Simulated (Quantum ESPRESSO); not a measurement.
# HfS2 (P-3m1) in Quantum ESPRESSO: band structure with TASK

Aim: the band structure of HfS2 with TASK.

All numbers are computed with Quantum ESPRESSO 7.5; they aren't measurements. Logs are shortened: lines on timing, memory, paths and dates and some standing lists are left out, and cuts for length are marked.

**The experiment to reproduce.**

“Stress-Tuned Optical Transitions in Layered 1T-MX2 (M= Hf, Zr, Sn; X= S, Se) Crystals”, 2022, arxiv:2210.12074 quotes, for a bulk crystal of HfS2: band gap 1.96 eV (indirect).

How close the calculation comes is told below.

**1. The crystal as given**

It takes space group P-3m1 (No. 164, trigonal). Conventional cell: a = 3.640 Å, b = 3.640 Å, c = 6.056 Å, α = 90.00°, β = 90.00°, γ = 120.00°. Hf (site symmetry -3m) is surrounded by 6 S at 2.54 Å. Around S (site symmetry 3m) lie 3 Hf at 2.54 Å.

The cell is a database's computed one.

**2. Band structure, TASK**

pw.in reads:

```
&CONTROL
  calculation = 'scf'
  prefix = 'pwscf'
  outdir = './tmp'
  pseudo_dir = './pseudo'
  tprnfor = .true.
  tstress = .true.
  disk_io = 'low'
/
&SYSTEM
  ibrav = 0
  nat = 3
  ntyp = 2
  ecutwfc = 65
  nbnd = 27
  input_dft = 'XC-000I-012L-000I-000I-707L-000I'
  occupations = 'smearing'
  smearing = 'fd'
  degauss = 0.00367493
/
&ELECTRONS
  conv_thr = 1d-08
  electron_maxstep = 120
  mixing_beta = 0.5
/
ATOMIC_SPECIES
Hf   178.4900 Hf_ONCV_PBE-1.2.upf
S     32.0600 S_ONCV_PBE-1.2.upf
CELL_PARAMETERS angstrom
   3.6396641800    0.0000000000    0.0000000000
  -1.8198320900    3.1520416411    0.0000000000
   0.0000000000    0.0000000000    6.0555624700
ATOMIC_POSITIONS angstrom
Hf     0.0000000000    0.0000000000    0.0000000000
S     -0.0000000002    2.1013610942    1.4294031071
S      1.8198320902    1.0506805469    4.6261593629
K_POINTS automatic
8 8 5 0 0 0
```

bands.in reads:

```
&CONTROL
  calculation = 'bands'
  prefix = 'pwscf'
  outdir = './tmp'
  pseudo_dir = './pseudo'
  disk_io = 'low'
  verbosity = 'high'
/
&SYSTEM
  ibrav = 0
  nat = 3
  ntyp = 2
  ecutwfc = 65
  nbnd = 27
  input_dft = 'XC-000I-012L-000I-000I-707L-000I'
  occupations = 'smearing'
  smearing = 'fd'
  degauss = 0.00367493
/
&ELECTRONS
  conv_thr = 1d-08
  electron_maxstep = 120
  mixing_beta = 0.5
  diago_full_acc = .true.
/
ATOMIC_SPECIES
Hf   178.4900 Hf_ONCV_PBE-1.2.upf
S     32.0600 S_ONCV_PBE-1.2.upf
CELL_PARAMETERS angstrom
   3.6396641800    0.0000000000    0.0000000000
  -1.8198320900    3.1520416411    0.0000000000
   0.0000000000    0.0000000000    6.0555624700
ATOMIC_POSITIONS angstrom
Hf     0.0000000000    0.0000000000    0.0000000000
S     -0.0000000002    2.1013610942    1.4294031071
S      1.8198320902    1.0506805469    4.6261593629
K_POINTS crystal
60
 0.0000000000  0.0000000000  0.0000000000 1
 0.0625000000  0.0000000000  0.0000000000 1
 0.1250000000  0.0000000000  0.0000000000 1
 0.1875000000  0.0000000000  0.0000000000 1
 0.2500000000  0.0000000000  0.0000000000 1
 0.3125000000  0.0000000000  0.0000000000 1
 0.3750000000  0.0000000000  0.0000000000 1
 0.4375000000  0.0000000000  0.0000000000 1
 0.5000000000  0.0000000000  0.0000000000 1
 0.4583333333  0.0833333333  0.0000000000 1
 0.4166666667  0.1666666667  0.0000000000 1
 0.3750000000  0.2500000000  0.0000000000 1
 0.3333333333  0.3333333333  0.0000000000 1
 0.2962962963  0.2962962963  0.0000000000 1
 0.2592592593  0.2592592593  0.0000000000 1
 0.2222222222  0.2222222222  0.0000000000 1
 0.1851851852  0.1851851852  0.0000000000 1
 0.1481481481  0.1481481481  0.0000000000 1
 0.1111111111  0.1111111111  0.0000000000 1
 0.0740740741  0.0740740741  0.0000000000 1
 0.0370370370  0.0370370370  0.0000000000 1
 0.0000000000  0.0000000000  0.0000000000 1
 0.0000000000  0.0000000000  0.1250000000 1
 0.0000000000  0.0000000000  0.2500000000 1
 0.0000000000  0.0000000000  0.3750000000 1
 0.0000000000  0.0000000000  0.5000000000 1
 0.0625000000  0.0000000000  0.5000000000 1
 0.1250000000  0.0000000000  0.5000000000 1
 0.1875000000  0.0000000000  0.5000000000 1
 0.2500000000  0.0000000000  0.5000000000 1
 0.3125000000  0.0000000000  0.5000000000 1
 0.3750000000  0.0000000000  0.5000000000 1
 0.4375000000  0.0000000000  0.5000000000 1
 0.5000000000  0.0000000000  0.5000000000 1
 0.4666666667  0.0666666667  0.5000000000 1
 0.4333333333  0.1333333333  0.5000000000 1
 0.4000000000  0.2000000000  0.5000000000 1
 0.3666666667  0.2666666667  0.5000000000 1
 0.3333333333  0.3333333333  0.5000000000 1
 0.3030303030  0.3030303030  0.5000000000 1
 0.2727272727  0.2727272727  0.5000000000 1
 0.2424242424  0.2424242424  0.5000000000 1
 0.2121212121  0.2121212121  0.5000000000 1
 0.1818181818  0.1818181818  0.5000000000 1
 0.1515151515  0.1515151515  0.5000000000 1
 0.1212121212  0.1212121212  0.5000000000 1
 0.0909090909  0.0909090909  0.5000000000 1
 0.0606060606  0.0606060606  0.5000000000 1
 0.0303030303  0.0303030303  0.5000000000 1
 0.0000000000  0.0000000000  0.5000000000 1
 0.5000000000  0.0000000000  0.5000000000 1
 0.5000000000  0.0000000000  0.3750000000 1
 0.5000000000  0.0000000000  0.2500000000 1
 0.5000000000  0.0000000000  0.1250000000 1
 0.5000000000  0.0000000000  0.0000000000 1
 0.3333333333  0.3333333333  0.0000000000 1
 0.3333333333  0.3333333333  0.1250000000 1
 0.3333333333  0.3333333333  0.2500000000 1
 0.3333333333  0.3333333333  0.3750000000 1
 0.3333333333  0.3333333333  0.5000000000 1
```

Potentials or basis: SG15 PBE 1.2.

Run with:

```console
> OMP_NUM_THREADS=1 pw.x -in pw.in > pw.out
> OMP_NUM_THREADS=1 pw.x -in bands.in > bands.out
```

pw.out:

```text
This program is part of the open-source Quantum ESPRESSO suite
     for quantum simulation of materials; please cite
         "P. Giannozzi et al., J. Phys.:Condens. Matter 21 395502 (2009);
         "P. Giannozzi et al., J. Phys.:Condens. Matter 29 465901 (2017);
         "P. Giannozzi et al., J. Chem. Phys. 152 154105 (2020);
     in publications or presentations arising from this work. More details at

     Message from routine matching_shortIDs:
     WARNING: an MGGA functional of one kind has been read together with a non-MGGA one of the other kind. This is not a standard choice and has not been tested outside PW.

     IMPORTANT: XC functional enforced from input :
     Exchange-correlation= XC-000I-012L-000I-000I-707L-000I
                           (   0  12   0   0   0 707   0)
     Any further DFT definition will be discarded
     Please, verify this is what you really want

     Message from routine setup:
     using ibrav=0 with symmetry is DISCOURAGED, use correct ibrav instead

     G-vector sticks info
     --------------------
     sticks:   dense  smooth     PW     G-vecs:    dense   smooth      PW
     Sum         847     847    253                33197    33197    5215

     Using Slab Decomposition

     bravais-lattice index     =            0
     lattice parameter (alat)  =       6.8780  a.u.
     unit-cell volume          =     468.8181 (a.u.)^3
     number of atoms/cell      =            3
     number of atomic types    =            2
     number of electrons       =        38.00
     number of Kohn-Sham states=           27
     kinetic-energy cutoff     =      65.0000  Ry
     charge density cutoff     =     260.0000  Ry
     scf convergence threshold =      1.0E-08
     mixing beta               =       0.5000
     number of iterations used =            8  plain     mixing
     Exchange-correlation= XC-000I-012L-000I-000I-707L-000I
                           (   0  12   0   0   0 707   0)

     celldm(1)=   6.877968  celldm(2)=   0.000000  celldm(3)=   0.000000
     celldm(4)=   0.000000  celldm(5)=   0.000000  celldm(6)=   0.000000

     crystal axes: (cart. coord. in units of alat)
               a(1) = (   1.000000   0.000000   0.000000 )
               a(2) = (  -0.500000   0.866025   0.000000 )
               a(3) = (   0.000000   0.000000   1.663770 )

     reciprocal axes: (cart. coord. in units 2 pi/alat)
               b(1) = (  1.000000  0.577350 -0.000000 )
               b(2) = (  0.000000  1.154701  0.000000 )
               b(3) = (  0.000000 -0.000000  0.601045 )

     PseudoPot. # 1 for Hf read from file:
     Hf_ONCV_PBE-1.2.upf
     Pseudo is Norm-conserving, Zval = 26.0
     Generated using ONCVPSP code by D. R. Hamann
     Using radial grid of  602 points,  8 beta functions with:
                l(1) =   0
                l(2) =   0
                l(3) =   1
                l(4) =   1
                l(5) =   2
                l(6) =   2
                l(7) =   3
                l(8) =   3

     PseudoPot. # 2 for S  read from file:
     S_ONCV_PBE-1.2.upf
     Pseudo is Norm-conserving, Zval =  6.0
     Generated using ONCVPSP code by D. R. Hamann
     Using radial grid of  602 points,  4 beta functions with:
                l(1) =   0
                l(2) =   0
                l(3) =   1
                l(4) =   1

     atomic species   valence    mass     pseudopotential
     Hf               26.00   178.49000     Hf( 1.00)
     S                 6.00    32.06000     S ( 1.00)

     12 Sym. Ops., with inversion, found

   Cartesian axes

     site n.     atom                  positions (alat units)
         1        Hf     tau(   1) = (   0.0000000   0.0000000   0.0000000  )
         2        S      tau(   2) = (  -0.0000000   0.5773503   0.3927294  )
         3        S      tau(   3) = (   0.5000000   0.2886751   1.2710402  )

     number of k points=    40  Fermi-Dirac smearing, width (Ry)=  0.0037
                       cart. coord. in units 2pi/alat
        k(    1) = (   0.0000000   0.0000000   0.0000000), wk =   0.0062500
        k(    2) = (   0.0000000   0.0000000   0.1202090), wk =   0.0125000
        k(    3) = (   0.0000000   0.0000000   0.2404179), wk =   0.0125000
        k(    4) = (   0.0000000   0.1443376   0.0000000), wk =   0.0375000
        k(    5) = (   0.0000000   0.1443376   0.1202090), wk =   0.0375000
        k(    6) = (   0.0000000   0.1443376   0.2404179), wk =   0.0375000
[... 32 lines left out ...]
        k(   39) = (  -0.1250000   0.5051815  -0.1202090), wk =   0.0750000
        k(   40) = (  -0.1250000   0.5051815  -0.2404179), wk =   0.0750000

     Dense  grid:    33197 G-vectors     FFT dimensions: (  36,  36,  60)

     WARNING: libxc functional with ID   12 depends
      on external parameters: check the user_guide of
      QE if you need to modify them or to check their
      default values.

     WARNING: libxc functional with ID  707 depends
      on external parameters: check the user_guide of
      QE if you need to modify them or to check their
      default values.

     Initial potential from superposition of free atoms

     starting charge      37.8578, renormalised to      38.0000
     Starting wfcs are random

     Self-consistent Calculation

     iteration #  1     ecut=    65.00 Ry     beta= 0.50
     Davidson diagonalization with overlap
     ethr =  1.00E-02,  avg # of iterations = 14.9

     total energy              =    -486.89853693 Ry
     estimated scf accuracy    <      60.39159677 Ry
[... 26 lines left out ...]
     total energy              =    -487.05586138 Ry
     estimated scf accuracy    <       0.00599860 Ry

     iteration #  6     ecut=    65.00 Ry     beta= 0.50
     Davidson diagonalization with overlap
     c_bands:  1 eigenvalues not converged
     ethr =  1.58E-05,  avg # of iterations =  7.3

     total energy              =    -487.05604982 Ry
     estimated scf accuracy    <       0.00012686 Ry

     iteration #  7     ecut=    65.00 Ry     beta= 0.50
     Davidson diagonalization with overlap
     ethr =  3.34E-07,  avg # of iterations =  3.2
[... 25 lines left out ...]
     iteration # 11     ecut=    65.00 Ry     beta= 0.50
     Davidson diagonalization with overlap
     ethr =  2.01E-10,  avg # of iterations =  2.0

     End of self-consistent calculation

          k = 0.0000 0.0000 0.0000 (  4139 PWs)   bands (ev):

   -57.5655 -24.9498 -24.8323 -24.8323  -4.9324  -3.4491  -2.0910  -2.0089
    -2.0089  -1.9683  -1.9683  -1.9527  -1.7933   4.6929   6.3062   6.3062
     9.2633   9.2633   9.2668  11.7360  11.7360  12.6625  15.2243  15.2243
    16.9268  17.1463  20.7245
[... 269 lines left out ...]
   -57.5589 -24.9872 -24.9158 -24.8841  -3.6620  -3.4382  -2.0818  -2.0240
    -2.0127  -1.9844  -1.9396  -1.9238  -1.8262   4.6937   5.6915   6.6251
     7.0335   7.5031   8.0518  11.6446  13.3985  13.7211  15.3525  16.6409
    17.7169  18.6094  20.3286

     the Fermi energy is    10.2113 ev

!    total energy              =    -487.05610554 Ry
     estimated scf accuracy    <          2.5E-09 Ry
     smearing contrib. (-TS)   =      -0.00000000 Ry
     internal energy E=F+TS    =    -487.05610554 Ry

     The total energy is F=E-TS. E is the sum of the following terms:
     one-electron contribution =    -373.37316218 Ry
     hartree contribution      =     211.53414758 Ry
     xc contribution           =     -46.19386152 Ry
     ewald contribution        =    -279.02322941 Ry

     convergence has been achieved in  11 iterations

     Forces acting on atoms (cartesian axes, Ry/au):

     atom    1 type  1   force =     0.00000000    0.00000000    0.00000000
     atom    2 type  2   force =     0.00000000   -0.00000000   -0.00015647
     atom    3 type  2   force =    -0.00000000    0.00000000    0.00015647

     Total force =     0.000221     Total SCF correction =     0.000059
     SCF correction compared to forces is large: reduce conv_thr to get better values

     Computing stress (Cartesian axis) and pressure

          total   stress  (Ry/bohr**3)                   (kbar)     P=       53.84
   0.00036157  -0.00000000   0.00000000           53.19       -0.00        0.00
  -0.00000000   0.00036157   0.00000000           -0.00       53.19        0.00
   0.00000000   0.00000000   0.00037477            0.00        0.00       55.13

=------------------------------------------------------------------------------=
   JOB DONE.
=------------------------------------------------------------------------------=
```

Wall time 3.1 min (1 thread of AMD EPYC 9B45 (Zen 5), shared host); peak memory 0.15 GiB.

Results:

```
Band gap on the k mesh  : 1.79 eV, indirect (least direct gap 2.47 eV)
Band gap along the path : 1.77 eV, indirect (least direct gap 2.47 eV)
```

Levels at the corners of the path, in eV from the valence-band top:
| point | band 17 | band 18 | band 19 | band 20 | band 21 | band 22 |
| --- | --- | --- | --- | --- | --- | --- |
| Γ | -0.05 | -0.05 | -0.05 | 2.42 | 2.42 | 3.35 |
| M | -2.48 | -1.80 | -1.37 | 1.92 | 4.27 | 4.52 |
| K | -2.17 | -2.17 | -1.79 | 3.19 | 4.15 | 4.15 |
| Γ | -0.05 | -0.05 | -0.05 | 2.42 | 2.42 | 3.35 |
| A | -1.44 | -0.14 | -0.14 | 2.40 | 2.40 | 3.67 |
| L | -2.40 | -1.20 | -1.01 | 1.77 | 4.26 | 4.53 |
| H | -2.14 | -1.93 | -1.93 | 3.27 | 3.95 | 3.95 |
| A | -1.44 | -0.14 | -0.14 | 2.40 | 2.40 | 3.67 |
| L | -2.40 | -1.20 | -1.01 | 1.77 | 4.26 | 4.53 |
| M | -2.48 | -1.80 | -1.37 | 1.92 | 4.27 | 4.52 |
| K | -2.17 | -2.17 | -1.79 | 3.19 | 4.15 | 4.15 |
| H | -2.14 | -1.93 | -1.93 | 3.27 | 3.95 | 3.95 |

Caveat: the potentials were made for another functional, which shifts forces and pressure; with symmetry on, this program's meta-GGA energies come out too high by up to tenths of an eV an atom and by a volume-dependent amount, so energies, forces, stress and fitted or relaxed cells aren't listed; spin-orbit coupling is left out, which moves the levels of the heavy elements.

**3. Comparison with measurements**

Step 2. Against the measured gap of HfS2, 1.96 eV (indirect; quoted in “Stress-Tuned Optical Transitions in Layered 1T-MX2 (M= Hf, Zr, Sn; X= S, Se) Crystals”, 2022, arxiv:2210.12074), the calculated 1.77 eV is off by -0.19 eV. Spin-orbit coupling on Hf is left out. The value is that of TASK, without temperature or zero-point motion. The cell is a database's relaxed one, not the measured one, which moves gaps too.
